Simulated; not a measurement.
**Ga2BiAs under changes of volume**

One of the cells (28.792 Å³/atom); the others are scaled copies at fixed shape and fractional positions:

```
Bi As Ga
1.0
     2.17014    1.25293    7.05934
    -2.17014    1.25293    7.05934
     0.00000   -2.50586    7.05934
Bi As Ga
1 1 2
Direct
  0.50043 0.50043 0.50043
  0.99950 0.99950 0.99950
  0.63289 0.63289 0.63289
  0.11717 0.11717 0.11717
```

The cell comes from a database or a generator and needn't be the stable form of this composition.

* Program: an electronic-structure code
* Functional: PBE
* Potentials or basis: built-in PAW
* Cutoff: 420 eV (not typed: the program's choice for these potentials)
* k mesh: 7 × 7 × 7
* Occupations: fermi-dirac, width 0.05 eV
* Spin: no spin polarisation

| volume (Å³/atom) | energy over the lowest point (meV/atom) | pressure (GPa) | largest force (eV/Å) |
| --- | --- | --- | --- |
| 27.064 | 10.98 | 2.6 | 0.150 |
| 27.640 | ? | ? | ? |
| 28.216 | 0.08 | 0.5 | 0.089 |
| 28.792 | 0.00 | -0.4 | 0.089 |
| 29.368 | 2.99 | -1.2 | 0.092 |
| 29.944 | 8.71 | -1.9 | 0.107 |
| 30.519 | 16.87 | -2.6 | 0.136 |

**Question.** What does the run at 27.640 Å³/atom give?

**Answer.** Energy over the lowest point 3.60 meV/atom; pressure 1.5 GPa; largest force 0.118 eV/Å.

Worked out: A Birch-Murnaghan fit of order 3 (a polynomial in V^(-2/3)) to the other rows has its minimum at 28.52 Å³/atom with B0 = V·E''(V) = 45 GPa and B' = 4.6 at fixed shape and positions, which overstates the stiffness. It gives 3.60 meV/atom at 27.640 Å³/atom, against the run's 3.60, and -dE/dV = 1.5 GPa, against 1.5.

Energies are extrapolated to zero smearing.

Cost: 7 timed runs behind this (PBE single point; inputs of 4 atoms) took 9.4 to 16 s of wall time each (median 11 s), on 2 threads of Arm Neoverse V1. Launch command: `dft run input.yaml --threads 2 --pin off --max-ram 5120MiB --backend cpu --events-out ev --progress --plain --runs-dir out`. The hosts were shared with other jobs. The program was a development build.
